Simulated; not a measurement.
A plane-wave DFT run (scalar-relativistic PAW potentials unless the input names others): input and command.

```yaml
crystal:
  lattice:
    - [0.0, 2.1351174926, 2.189864095]
    - [2.1351174926, 0.0, 2.189864095]
    - [2.1351174926, 2.1351174926, 0.0]
  atoms:
    - { symbol: Si, position: [0.0, 0.0, 0.0] }
    - { symbol: C, position: [0.75, 0.75, 0.75] }
basis:
  ecutwfc: 420
kpoints:
  mp_grid: { grid: [10, 10, 10] }
hamiltonian:
  xc: pbe
scf:
  occupations: { method: gaussian, width: 0.05 }
  mixing: { algorithm: anderson, beta: 0.005, ndim: 1 }
  max_iter: 100
output:
  forces: true
  eigenvalues: true
  stress: true
```

```bash
dft run input.yaml --threads 2 --pin off --max-ram 5120MiB --backend cpu --events-out ev --progress --plain --runs-dir out
```

Abridged log:
```
Basis set: ecut = 420 eV, 371 PW (Γ), exchange–correlation on 48×48×48 points (8 copies of the dense FFT grid, shifted against one another)
Bands: 8, of which v1, the nominal top of the filled ones, is band 4 counted from 1 (3 counted from 0)
Symmetry: 8 space group operations
k-points: 102 of 1000 (time reversal used)
SCF iter   1: F=—  HF=-887.115981 eV  |F-HF|=—  |Δ(HF+E_count)|=         —  Δρ=2.00e-3  dr2=7.06e-4  ethr=1.77e-3  ⟨swp⟩=5.7  Hψ=6722  notcnv=0
SCF iter   2: F=—  HF=-887.116019 eV  |F-HF|=—  |Δ(HF+E_count)|=   3.83e-5  Δρ=1.83e-3  dr2=5.60e-4  ethr=8.82e-6  ⟨swp⟩=1.6  Hψ=1738  notcnv=0
SCF iter   3: F=—  HF=-887.116018 eV  |F-HF|=—  |Δ(HF+E_count)|=   1.29e-6  Δρ=1.81e-3  dr2=5.49e-4  ethr=7.00e-6  ⟨swp⟩=1.0  Hψ=816  notcnv=0
SCF iter   4: F=—  HF=-887.116016 eV  |F-HF|=—  |Δ(HF+E_count)|=   1.34e-6  Δρ=1.80e-3  dr2=5.37e-4  ethr=6.86e-6  ⟨swp⟩=1.0  Hψ=816  notcnv=0
SCF iter   5: F=—  HF=-887.116015 eV  |F-HF|=—  |Δ(HF+E_count)|=   1.13e-6  Δρ=1.78e-3  dr2=5.26e-4  ethr=6.71e-6  ⟨swp⟩=1.0  Hψ=816  notcnv=0
SCF iter   6: F=—  HF=-887.116014 eV  |F-HF|=—  |Δ(HF+E_count)|=   8.94e-7  Δρ=1.77e-3  dr2=5.15e-4  ethr=6.57e-6  ⟨swp⟩=1.0  Hψ=816  notcnv=0
SCF iter   7: F=—  HF=-887.116013 eV  |F-HF|=—  |Δ(HF+E_count)|=   1.35e-6  Δρ=1.75e-3  dr2=5.04e-4  ethr=6.44e-6  ⟨swp⟩=1.0  Hψ=816  notcnv=0
SCF iter   8: F=—  HF=-887.116011 eV  |F-HF|=—  |Δ(HF+E_count)|=   2.16e-6  Δρ=1.73e-3  dr2=4.94e-4  ethr=6.30e-6  ⟨swp⟩=1.0  Hψ=816  notcnv=0
   ...
SCF iter  28: F=—  HF=-887.115997 eV  |F-HF|=—  |Δ(HF+E_count)|=   2.03e-7  Δρ=1.46e-3  dr2=3.26e-4  ethr=4.16e-6  ⟨swp⟩=1.0  Hψ=816  notcnv=0
SCF iter  29: F=—  HF=-887.115996 eV  |F-HF|=—  |Δ(HF+E_count)|=   7.67e-7  Δρ=1.45e-3  dr2=3.19e-4  ethr=4.08e-6  ⟨swp⟩=1.0  Hψ=816  notcnv=0
SCF iter  30: F=—  HF=-887.115993 eV  |F-HF|=—  |Δ(HF+E_count)|=   3.32e-6  Δρ=1.44e-3  dr2=3.13e-4  ethr=3.99e-6  ⟨swp⟩=1.0  Hψ=816  notcnv=0
SCF iter  31: F=—  HF=-887.115998 eV  |F-HF|=—  |Δ(HF+E_count)|=   5.50e-6  Δρ=1.43e-3  dr2=3.06e-4  ethr=3.91e-6  ⟨swp⟩=1.0  Hψ=2040  notcnv=0
Mixer restart at iter 31: flushing history
iteration 31: the SCF's residuals had fallen too slowly under its mixing. It goes on by minimising its free energy, and can end on another state than longer mixing would; under `scf.algorithm: density_mixing` no SCF does so, but by `scf.convergence.dm_fallback`
SCF iter  32: F=—  HF=-887.116078 eV  |F-HF|=—  |Δ(HF+E_count)|=   8.00e-5  Δρ=4.08e-4  dr2=2.98e-5  ethr=3.83e-6  ⟨swp⟩=2.5  Hψ=8664  notcnv=0
SCF iter  33: F=—  HF=-887.116069 eV  |F-HF|=—  |Δ(HF+E_count)|=   9.09e-6  Δρ=2.79e-5  dr2=1.20e-7  ethr=3.73e-7  ⟨swp⟩=2.0  Hψ=3687  notcnv=0
SCF iter  34: F=-887.116069 eV  HF=-887.116069 eV  |F-HF|=5.14e-11  |Δ(HF+E_count)|=   1.17e-8  Δρ=1.41e-6  dr2=2.58e-10  ethr=1.25e-9  ⟨swp⟩=2.8  Hψ=2853  notcnv=0
SCF iter  35: F=-887.116069 eV  HF=-887.116069 eV  |F-HF|=5.09e-11  |Δ(HF+E_count)|=    0.00e0  Δρ=1.41e-6  dr2=2.58e-10  ethr=3.23e-12  ⟨swp⟩=1.0  Hψ=2849  notcnv=0
SCF 1 converged in 35 iterations: F = -887.116069 eV  dr2 = 2.58e-10
SCF converged after 35 iterations
Free energy (F): -887.116069 eV
Harris-Foulkes:  -887.116069 eV  (|F-HF|=5.09e-11)
Internal energy: -887.116069 eV  (E = F + TS)
E sigma→0 (E₀):  -887.116069 eV
Fermi energy:    10.593578 eV
--- Forces (eV/Å), atoms counted from 1 ---
  atom   1  Si     0.00000000     0.00000000     0.00000000
  atom   2  C      0.00000000     0.00000000     0.00000000
--- Stress (GPa, compression-positive) ---
       14.134459       0.000000       0.000000
        0.000000      14.134459       0.000000
        0.000000       0.000000       7.244947
  P = ⅓ Tr σ = 11.8380 GPa (118.380 kbar)
```

One setting here is unusual or wrong in general: mixing far too weak (scf.mixing: not typed → {"algorithm": "anderson", "beta": 0.005, "ndim": 1}). For this cell it did little harm to the result: the run converged in 35 SCF iterations (reference: 6) with an energy at zero smearing within 0.01 meV/atom of the reference's, pressure 11.84 GPa, largest force 0.000 eV/Å, gap on the mesh 1.19 eV. A reference run from the same start on usual settings converged with pressure 11.84 GPa, largest force 0.000 eV/Å, gap on the mesh 1.19 eV.

Time: 10 s on 2 threads of Intel(R) Xeon(R) Processor @ 2.50GHz (Skylake/Cascade Lake) (shared host), peak memory 0.33 GiB.